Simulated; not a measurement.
# Mn3Al (Fm-3m): equation of state

An exercise on one series of results from a longer session: the logs are not shown, and one member is left open.

Computed with an electronic-structure code (DFT PBE, scalar-relativistic, plane waves, PAW, unless a step's input says otherwise).

### The structure to begin with

Symmetry: Fm-3m, No. 225, cubic system. The conventional cell has a = 5.708 Å, b = 5.708 Å, c = 5.708 Å, α = 90.00°, β = 90.00°, γ = 90.00°. Mn (site symmetry -43m) is surrounded by 4 Mn at 2.47 Å and 4 Al at 2.47 Å. Around Mn (site symmetry m-3m) lie 8 Mn at 2.47 Å. Al (site symmetry m-3m) is surrounded by 8 Mn at 2.47 Å.

As a file:

```
Mn Al
1.0
     0.00000    2.85418    2.85418
     2.85418    0.00000    2.85418
     2.85418    2.85418    0.00000
Mn Al
3 1
Cartesian
  4.2813 4.2813 4.2813
  1.4271 1.4271 1.4271
  0.0000 0.0000 0.0000
  2.8542 2.8542 2.8542
```

An earlier run at PBE left this cell at 11.626 Å³/atom and 0.10 GPa (12×12×12 mesh).

Volume factors to run: 0.980, 1.020, 0.960, 1.040.

Set-up of the first run:

The input, input.yaml:

```yaml
crystal:
  lattice:
    - [0.0, 2.8350210905, 2.8350210905]
    - [2.8350210905, 0.0, 2.8350210905]
    - [2.8350210905, 2.8350210905, 0.0]
  atoms:
    - { symbol: Mn, position: [0.75, 0.75, 0.75], spin: 1.1 }
    - { symbol: Mn, position: [0.25, 0.25, 0.25], spin: 1.1 }
    - { symbol: Mn, position: [0.0, 0.0, 0.0], spin: 0.92 }
    - { symbol: Al, position: [0.5, 0.5, 0.5] }
basis:
  ecutwfc: 420
  ecutrho_ratio: 4
kpoints:
  mp_grid: { grid: [12, 12, 12] }
hamiltonian:
  xc: pbe
scf:
  occupations: { method: gaussian, width: 0.05 }
output:
  forces: true
  stress: true
  eigenvalues: true
  populations: true
magnetization:
  spin_polarized: true
```

Launch:

```bash
$ dft run input.yaml --threads 2 --pin off --max-ram 5120MiB --backend cpu --events-out ev --progress --plain --runs-dir out
```

Among the steps run: Scaling the volume by 0.980; Scaling the volume by 1.020; At 0.960 of the relaxed volume; At 1.040 of the relaxed volume.

One table of the session follows, with a row left open; its other results are not shown here.

It belongs to the step «The fit». 

| volume (Å³/atom) | energy (meV/atom) | pressure (GPa) | moment of atom 1 (μB) |
| --- | --- | --- | --- |
| 11.161 | 11.77 | 7.60 | 0.78 |
| 11.393 | ? | ? | ? |
| 11.626 | 0.00 | 0.10 | 1.00 |
| 11.858 | 2.28 | -3.19 | 1.08 |
| 12.091 | 9.08 | -5.40 | 1.24 |

Estimate the missing values for volume (Å³/atom) = 11.393.

Worked estimate for «energy (meV/atom)». A straight line through the neighbours (11.161, 11.77) and (11.626, 0.00) gives 11.77 + (0.00 − 11.77) × (11.393 − 11.161) / (11.626 − 11.161) = 5.90; a parabola fitted to 3 rows on both sides gives 3.17.

As computed: energy (meV/atom): 2.89; pressure (GPa): 4.09; moment of atom 1 (μB): 0.94. In «energy (meV/atom)» the line misses by +3.01 and the parabola by +0.28.

To keep in mind: Warnings in the runs' records: stability check not made.

Cost: 5 of the runs behind this (inputs of 4 atoms) took 6.9 to 23 s of wall time each (median 7.5 s), on 2 threads of Intel Xeon 6975P-C (Granite Rapids). The hosts were shared with other jobs. The program was a development build.
